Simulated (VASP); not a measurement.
# AlP (P6_3mc) in VASP: further runs, part 3 of 3

VASP 6.6.1.

### Step 4. Single point, LDA (all Al atoms moved +0.225 Å, as atom 1 along Cartesian [0 0 1])

Contents of INCAR:

```
SYSTEM = AlP
  PREC = Accurate
  ENCUT = 520
  EDIFF = 1E-6
  ISMEAR = 0
  SIGMA = 0.05
  LREAL = .FALSE.
  LASPH = .TRUE.
  NELM = 80
  ALGO = Normal
  ISIF = 2
  LWAVE = .FALSE.
  LCHARG = .TRUE.
  GGA = CA
  LELF = .TRUE.
  LVHAR = .TRUE.
  NBANDS = 16
```

Contents of KPOINTS:

```
regular mesh
0
G
  9 9 4
  0 0 0
```

Contents of POSCAR:

```
AlP
1.0
    3.8634827889      0.0000000000      0.0000000000
   -1.9317413945      3.3458742423      0.0000000000
    0.0000000000      0.0000000000      6.3414431500
Al P
2 2
Direct
    0.3333333333      0.6666666667      0.0355498826
    0.6666666667      0.3333333333      0.5355498826
    0.3333333333      0.6666666667      0.3749310000
    0.6666666667      0.3333333333      0.8749310000
```

Potentials or basis: VASP PAW LDA potentials, release 64 (Al, P).

Command:

```sh
$ cat potpaw_LDA.64/Al/POTCAR potpaw_LDA.64/P/POTCAR > POTCAR
$ mpirun -np 1 vasp_std > vasp.out
```

OUTCAR:

```text
SYSTEM = AlP
   PREC = Accurate
   ENCUT = 520
   EDIFF = 1E-6
   ISMEAR = 0
   LREAL = .FALSE.
   LASPH = .TRUE.
   NELM = 80
   ISIF = 2
   GGA = CA

 ion  position               nearest neighbor table
   1  0.333  0.667  0.036-   3 2.15   4 2.45   4 2.45   4 2.45
   2  0.667  0.333  0.536-   4 2.15   3 2.45   3 2.45   3 2.45
   3  0.333  0.667  0.375-   1 2.15   2 2.45   2 2.45   2 2.45
   4  0.667  0.333  0.875-   2 2.15   1 2.45   1 2.45   1 2.45

  LATTYP: Found a hexagonal cell.
 ALAT       =     3.8634827889
 C/A-ratio  =     1.6413799405

[... 650 lines left out ...]

 [... further k-points ...]
[... 5 lines left out ...]
  --------------------------------------------------------------------------------------
  -------------------------------------------------------------------------------------
  Total       -2.7032999     -2.7032999      5.8530507      0.0000000      0.0000000      0.0000000
  in kB      -52.8357785    -52.8357785    114.3974045      0.0000000      0.0000000      0.0000000
  external PRESSURE =       2.9086158 kB  Pullay stress =       0.0000000 kB

 VOLUME and BASIS-vectors are now :
 -----------------------------------------------------------------------------
  energy-cutoff  :      520.00
  volume of cell :       81.97
      direct lattice vectors                 reciprocal lattice vectors
     3.863482789  0.000000000  0.000000000     0.258833818  0.149437774  0.000000000
    -1.931741394  3.345874242  0.000000000     0.000000000  0.298875549  0.000000000
     0.000000000  0.000000000  6.341443150     0.000000000  0.000000000  0.157692812

 POSITION                                       TOTAL-FORCE (eV/Angst)
 -----------------------------------------------------------------------------------
     -0.00000      2.23058      0.22544        -0.000000      0.000000     -3.105530
      1.93174      1.11529      3.39616        -0.000000      0.000000     -3.105530
     -0.00000      2.23058      2.37760         0.000000      0.000000      3.105530
      1.93174      1.11529      5.54833        -0.000000      0.000000      3.105530
 -----------------------------------------------------------------------------------
    total drift:                               -0.000000      0.000000      0.000375

  FREE ENERGIE OF THE ION-ELECTRON SYSTEM (eV)
  ---------------------------------------------------
  free  energy   TOTEN  =       -22.1826236532 eV

  energy  without entropy=      -22.1826236532  energy(sigma->0) =      -22.18262365
```

OSZICAR:

```text
N       E                     dE             d eps       ncg     rms          rms(c)
DAV:   1     0.356665829535E+02    0.35667E+02   -0.59523E+03  1152   0.814E+02
DAV:   2    -0.200507962628E+02   -0.55717E+02   -0.50540E+02  1632   0.126E+02
DAV:   3    -0.230934540712E+02   -0.30427E+01   -0.30246E+01  1592   0.294E+01
DAV:   4    -0.231315470003E+02   -0.38093E-01   -0.38088E-01  1416   0.416E+00
DAV:   5    -0.231322780126E+02   -0.73101E-03   -0.73099E-03  1568   0.565E-01    0.668E+00
DAV:   6    -0.223257047331E+02    0.80657E+00   -0.98850E-01  1336   0.449E+00    0.408E+00
DAV:   7    -0.221931999327E+02    0.13250E+00   -0.39309E-01  1528   0.286E+00    0.194E+00
DAV:   8    -0.221833888078E+02    0.98111E-02   -0.40474E-02  1296   0.102E+00    0.341E-01
DAV:   9    -0.221825976610E+02    0.79115E-03   -0.30810E-03  1440   0.305E-01    0.110E-01
DAV:  10    -0.221826311855E+02   -0.33525E-04   -0.14967E-04  1528   0.660E-02    0.196E-02
DAV:  11    -0.221826243107E+02    0.68748E-05   -0.49373E-05  1416   0.338E-02    0.227E-02
DAV:  12    -0.221826236532E+02    0.65751E-06   -0.25354E-06  1392   0.902E-03
   1 F= -.22182624E+02 E0= -.22182624E+02  d E =-.198908E-12
```

Run time: 27 s. Hardware: 1 thread of Intel Xeon Platinum 8488C (Sapphire Rapids), shared host; peak memory 0.17 GiB.

What came out:

| Property | Result |
| --- | --- |
| Free energy | -22.1826 eV |
| Pressure | 0.3 GPa |
| Largest force | 3.106 eV/Å |
| Band gap on the k mesh | 1.21 eV, indirect (least direct gap 2.22 eV) |

Forces on the atoms (eV/Å):
```
Al   0.000  0.000 -3.106
Al   0.000  0.000 -3.106
P    0.000  0.000  3.106
P    0.000  0.000  3.106
```

Stress tensor (GPa, compression positive):
```
-5.28  0.00  0.00
 0.00 -5.28  0.00
 0.00  0.00 11.44
```

Levels at points of the mesh, in eV from the valence-band top:
| k point | band 4 | band 5 | band 6 | band 7 | band 8 | band 9 | band 10 | band 11 | band 12 | band 13 |
| --- | --- | --- | --- | --- | --- | --- | --- | --- | --- | --- |
| (0.00, 0.00, 0.00) | -1.16 | -1.05 | -1.05 | 0.00 | 0.00 | 2.22 | 2.70 | 3.86 | 3.86 | 4.74 |
| (0.00, 0.00, 0.50) | -4.10 | -0.59 | -0.59 | -0.59 | -0.59 | 3.03 | 3.03 | 4.48 | 4.48 | 4.48 |

Caveat: an odd mesh through Γ misses points on the zone boundary, where band edges often lie; forces of over 1 eV/Å show positions far from the minimum, so gaps and moduli don't describe the material at rest.

### Step 5. Single point, LDA (all Al atoms moved -0.075 Å, as atom 1 along Cartesian [0 0 1])

Contents of INCAR:

```
SYSTEM = AlP
PREC = Accurate
ENCUT = 520
EDIFF = 1E-6
ISMEAR = 0
SIGMA = 0.05
LREAL = .False.
LASPH = .True.
NELM = 80
ALGO = Normal
ISIF = 2
LWAVE = .False.
LCHARG = .False.
GGA = CA
NBANDS = 16
```

Contents of KPOINTS:

```
Automatic mesh
0
Gamma
  9 9 4
  0 0 0
```

POSCAR, as its differences from that of step 4:

```diff
@@ -8,4 +8,4 @@
 Direct
-    0.3333333333      0.6666666667      0.0355498826
-    0.6666666667      0.3333333333      0.5355498826
+    0.3333333333      0.6666666667     -0.0117579609
+    0.6666666667      0.3333333333      0.4882420391
     0.3333333333      0.6666666667      0.3749310000
```

Command:

```sh
$ cat potpaw_LDA.64/Al/POTCAR potpaw_LDA.64/P/POTCAR > POTCAR
$ mpirun -np 1 vasp_std > vasp.out
```

Wall time 28 s (1 thread of Intel Xeon Platinum 8488C (Sapphire Rapids), shared host); peak memory 0.18 GiB.

It converged, with:

| Item | Value |
| --- | --- |
| Free energy | -22.7551 eV |
| Pressure | -1.6 GPa |
| Largest force | 0.615 eV/Å |
| Band gap on the k mesh | 1.65 eV, indirect (least direct gap 2.06 eV) |

Forces in eV/Å, atoms in the order of the input:
```
Al   0.000  0.000  0.615
Al   0.000  0.000  0.615
P    0.000  0.000 -0.615
P    0.000  0.000 -0.615
```

Stress tensor (GPa, compression positive):
```
-0.45  0.00  0.00
 0.00 -0.45  0.00
 0.00  0.00 -3.92
```

Levels at points of the mesh, in eV from the valence-band top:
| k point | band 6 | band 7 | band 8 | band 9 | band 10 | band 11 |
| --- | --- | --- | --- | --- | --- | --- |
| (0.00, 0.00, 0.00) | -0.24 | -0.24 | 0.00 | 2.06 | 2.96 | 4.00 |
| (0.00, 0.00, 0.50) | -0.73 | -0.73 | -0.73 | 2.89 | 2.89 | 4.50 |

Caveat: an odd mesh through Γ misses points on the zone boundary, where band edges often lie.

### Step 6. The runs side by side

```tsv
cell	gap on the mesh (eV)	pressure (GPa)	largest force (eV/Å)
all Al atoms moved -0.150 Å, as atom 1 along Cartesian [0 0 1]	1.36	-1.1	1.06
all Al atoms moved -0.300 Å, as atom 1 along Cartesian [0 0 1]	0.88	0.3	1.48
all Al atoms moved +0.225 Å, as atom 1 along Cartesian [0 0 1]	1.21	0.3	3.11
all Al atoms moved -0.075 Å, as atom 1 along Cartesian [0 0 1]	1.65	-1.6	0.61
```

Alike in all rows: task single point; level LDA; potentials or basis VASP PAW LDA potentials, release 64 (Al, P); no spin polarisation; k mesh 9 × 9 × 4; cutoff (eV) 520; smearing gaussian 0.05 eV.

Caveats: an odd mesh through Γ misses points on the zone boundary, where band edges often lie; forces of over 1 eV/Å show positions far from the minimum, so gaps and moduli don't describe the material at rest (some runs).

Total energies depend on the potentials used, so only differences within one code and one set of settings carry meaning.
